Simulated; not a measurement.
Working through a conversion between chain and input file of YbFe2Si2, space group I4/mmm

With the program through its Python package.

The cells in order, each with its output:

```python
import dft
```

```python
ybfe2si2 = (
    dft.Lattice.from_parameters(3.97926, 3.97926, 9.48551, alpha=90, beta=90, gamma=90)
    .space_group(139, hermann_mauguin="I4/mmm")
    .atom("Yb", (0.0, 0.0, 0.0))
    .atom("Fe", (0.0, 0.5, 0.25))
    .atom("Si", (0.5, 0.5, 0.13661))
    .primitive()
    .moments(Fe=4.5)
)
```

```python
ybfe2si2.resolved().sites[-1]
```

    Site(symbol='Si', position=(0.36339, 0.36339, 0.0), moment=None, axis=None, held=None, saved=None)

```python
model = (
    ybfe2si2.calculation()
    .spin("collinear")
    .functional("lda")
    .occupations(dft.OccupationsMethod.GAUSSIAN, width=0.1)
    .kpoints(6)
    .eigensolver("davidson", full_accuracy=True)
    .pseudopotentials("paw")
    .basis(16 * dft.Ha)
    .scf(tolerance=1e-09, algorithm="density_mixing")
    .density_of_states(projected=True, energy_step=0.02)
)
print(model.to_yaml())
```

    crystal:
      lattice:
        a: 3.97926
        b: 3.97926
        c: 9.48551
        alpha: 90.0
        beta: 90.0
        gamma: 90.0
      space_group: 139
      setting:
        hermann_mauguin: I4/mmm
      atoms:
        - { symbol: Yb, position: [0.0, 0.0, 0.0] }
        - { symbol: Fe, position: [0.0, 0.5, 0.25] }
        - { symbol: Si, position: [0.5, 0.5, 0.13661] }
      reduce_to_primitive: true
    basis:
      ecutwfc: 435.382179935808
    kpoints:
      mp_grid:
        grid: [6, 6, 6]
    hamiltonian:
      xc: lda
      pseudopotentials:
        kind: paw
    magnetization:
      spin_polarized: true
      per_species:
        Fe: 4.5
    scf:
      algorithm: density_mixing
      convergence:
        dr2_threshold: 1.0e-09
      occupations:
        method: gaussian
        width: 0.1
      eigensolver:
        kind: davidson
        full_accuracy: true
    output:
      dos:
        de: 0.02
        projected: true

The input is only written out: it wasn't run, and its settings aren't tested. The structure comes from a database and needn't be a stable phase.

The run behind this (5 atoms in its input) needed 0.4 s on one thread of AMD EPYC 7R43 (Zen 3). The host was shared with other jobs. The program was a development build.
